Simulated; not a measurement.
**TiPd$_{2}$: what symmetry allows forces and stress to be**

```
Ti Pd
1.0
    -1.63740    1.63740    4.38823
     1.63740   -1.63740    4.38823
     1.63740    1.63740   -4.38823
Ti Pd
1 2
Direct
  0.00000 0.00000 0.00000
  0.65687 0.65687 0.00000
  0.41184 0.34314 0.06871
```

Method: DFT PBEsol, scalar-relativistic, plane waves, PAW.

Cutoff 420 eV; k points 16×16×16 on the computed 3-atom cell (Γ-centred); Gaussian smearing, width 0.10 eV; no spin polarisation.

This distorted cell has space group Cm, with 2 operations.

Task: Without a calculation: in which directions can each atom feel a force?

Result: A force must be left unchanged by every operation that keeps its atom in place, so it lies in the space that those operations leave fixed. Atoms that the group maps onto each other feel forces of one size.
```
atom site symmetry operations at the site equivalent to atom allowed force (Cartesian)
 Ti1              m                       2                   1  in the plane normal to (1.00, 0.00, 0.00)
 Pd2              m                       2                   2  in the plane normal to (1.00, 0.00, 0.00)
 Pd3              m                       2                   3  in the plane normal to (1.00, 0.00, 0.00)
```

That leaves 6 independent force components of 9, tied by 2 conditions that the forces sum to zero, so 4 remain. A relaxation in this cell that keeps the symmetry moves the atoms in these directions alone.

Task: And the stress tensor?

Result: It must be invariant under the point group, which leaves 4 independent components: xz, xy vanish.

Task: Do the computed values obey this?

Result: Yes. Forces (eV/Å):
```
Ti1  0.000  0.519  0.103
Pd2  0.000  0.441 -0.264
Pd3  0.000 -0.960  0.161
```

Stress (GPa, compression positive, xx yy zz yz xz xy): -5.67 -7.09 -7.27 -0.98 0.00 0.00. The program imposes the same operations on density, forces and stress, so this confirms the analysis and is no independent test of the calculation.

The PBEsol single point behind this (3 atoms in its input) took 80 s (wall time) on one thread (processor not recorded). The program was a development build.
